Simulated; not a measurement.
Calculated ⁷⁵As NMR of the central transition for BiAsO₄

Cell: a structure deposited in the COD whose atoms were relaxed with PBE, the cell held.

Space group P2_1/c (No. 14); a = 6.7320, b = 7.1590, c = 8.3017 Å, β = 126.78°.

```
site  Wyckoff  site symmetry       x       y       z
  Bi       4e              1  0.8057  0.1389  0.7200
  As       4e              1  0.3133  0.1623  0.7009
  O9       4e              1  0.1649  0.9976  0.7389
 O13       4e              1  0.1257  0.3547  0.6093
 O17       4e              1  0.3594  0.1057  0.5228
 O21       4e              1  0.6161  0.2072  0.8923
```

One atom of each set is listed.

The numbers come from a DFT calculation (PBE, plane waves and PAW, scalar-relativistic, 420 eV cutoff, Γ-centred 4×3×4 k-points, Fermi–Dirac smearing 0.02 eV).

⁷⁵As has I = 3/2 and Q = 311.0 mb (Pyykkö 2018); at 21.1 T its Larmor frequency is ν₀ = 154.3 MHz. Only the quadrupole interaction is simulated: positions count from each site's isotropic chemical shift, and shift anisotropy, dipolar and J coupling are left out.

Q: What does the ⁷⁵As spectrum (static powder) show for each site?

A: 

| site | first shell | C_Q (MHz) | η | P_Q (MHz) | δ_QIS (ppm) | breadth (kHz) |
| --- | --- | --- | --- | --- | --- | --- |
| As | 4 O at 1.69–1.73 Å | 37.8 | 0.86 | 42.3 | -1876 | 2162 |

δ_QIS = −(ν_Q²/30ν₀²)[I(I+1) − 3/4](1 + η²/3) × 10⁶ ppm with ν_Q = 3|C_Q|/[2I(2I−1)]; it falls as 1/B₀² in ppm, and the breadth as 1/B₀ in kHz.

At this cell the principal stresses reach 5 GPa in size with PBE, which can matter for small gradients.

The run behind this (24 atoms in its input) took 5.3 min (wall time) on one thread of Arm Neoverse V2. Command: `dft run input.yaml --threads 1 --pin off --max-ram 3072MiB --backend cpu --events-out ev --progress --plain --runs-dir out`. The host was shared, and the program was a development build.
